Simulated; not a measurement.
**BaHg under pressure**

The calculation used DFT PBE, scalar-relativistic, plane waves, PAW. (420 eV cutoff, 10×10×10 k-mesh, Gaussian smearing of 0.10 eV, no spin polarisation)

Reference structure (relaxed):

```xyz
2
Lattice="4.2047 0.0000 0.0000 0.0000 4.2047 0.0000 0.0000 0.0000 4.2047" Properties=species:S:1:pos:R:3 pbc="T T T"
Ba    0.0000    0.0000    0.0000
Hg    2.1023    2.1023    2.1023
```

Cell and atoms are relaxed at each pressure within the symmetry of the start, at zero temperature, so transitions that lower the symmetry aren't seen. The k-mesh given is that at zero pressure and may differ at others. a, b and c are the lengths of the cell vectors above.

Spin–orbit coupling is left out, which can shift energies with elements as heavy as these.

```csv
P (GPa),V (Å³/atom),V/V0,a (Å),b (Å),c (Å)
-3,46.12,1.241,4.518,4.518,4.518
0,37.17,1.000,4.205,4.205,4.205
3,33.45,0.900,4.060,4.060,4.060
8,30.07,0.809,3.918,3.918,3.918
15,27.20,0.732,3.789,3.789,3.789
30,23.68,0.637,3.618,3.618,3.618
60,20.12,0.541,3.427,3.427,3.427
```

What bulk modulus and pressure derivative fit these points?

A third-order Birch–Murnaghan fit gives B0 = 23 GPa and B0' = 4.6.

Cost: 7 of the runs behind this (inputs of 2 atoms) needed 20 to 38 s of wall time each (median 23 s), on one thread (processor not recorded). Among them: PBE cell relaxation, 22 s. The program was a development build.
